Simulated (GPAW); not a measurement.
## CuF2 in GPAW: convergence with basis set

Input of the first run (basis set lcao:sz(dzp)); the others differ in this setting and in those tied to it:

The input run.py:

```python
from ase.dft.bandgap import bandgap
from ase.io import read, write
from gpaw import GPAW

atoms = read('CuF2.xyz')

calc = GPAW(mode='lcao',
            h=0.16,
            basis='sz(dzp)',
            xc='LDA',
            kpts={'size': (6, 6, 6), 'gamma': True},
            occupations={'name': 'fermi-dirac', 'width': 0.05},
            convergence={'density': 1e-05, 'energy': 1e-05},
            maxiter=100,
            txt='gpaw.txt')
atoms.calc = calc
energy = atoms.get_potential_energy()
forces = atoms.get_forces()
calc.write('gs.gpw')
write('result.traj', atoms)
print(f'Energy: {energy:.6f} eV')
print('Forces (eV/A):')
print(forces.round(4))
print('Fermi level:', round(calc.get_fermi_level(), 4), 'eV')
print(f'Gap: {bandgap(calc)[0]:.4f} eV, direct: {bandgap(calc, direct=True)[0]:.4f} eV')
```

Contents of CuF2.xyz:

```xyz
3
Lattice="3.7470110000 0.0000000000 0.0000000000 0.0000000000 3.7470110000 0.0000000000 0.0000000000 0.0000000000 3.6073050000" Properties=species:S:1:pos:R:3 pbc="T T T"
Cu     0.0000000000      0.0000000000      0.0000000000
F      0.0000000000      1.8735055000      0.0000000000
F      1.8735055000      0.0000000000      0.0000000000
```

Potentials or basis: the program's PAW data sets (release 1.2.1) made for this functional, lcao:sz(dzp).

Run with:

```bash
$ OMP_NUM_THREADS=1 python run.py
```

The cell comes from a database or a generator and needn't be the stable form of this composition.

Hardware: 1 thread of Arm Neoverse V1 (shared host).

```
    basis set  energy less the tightest run, at zero smearing (meV/atom)  SCF cycles  CPU time (s)  peak memory (GiB)
 lcao:sz(dzp)                                                    1678.85          12            14               0.18
lcao:szp(dzp)                                                     986.65          10            41               0.19
 lcao:dz(dzp)                                                     588.67           9            16               0.18
     lcao:dzp                                                     402.63          10            50               0.19
           fd                                                    -106.06          13           140               0.47
           pw                                                       0.00          11            43               0.21
```

Not settled before the last step: the energy (to 1 meV/atom). The tightest run that finished is the yardstick and may itself not be fully converged.

Caveat, for the tightest run too: an odd number of electrons without spin polarisation forces a metal; a magnetic or distorted state may lie lower; the run has no spin polarisation; semilocal functionals often make such compounds metallic where correlation or magnetic order opens a gap, which also shifts bond lengths.
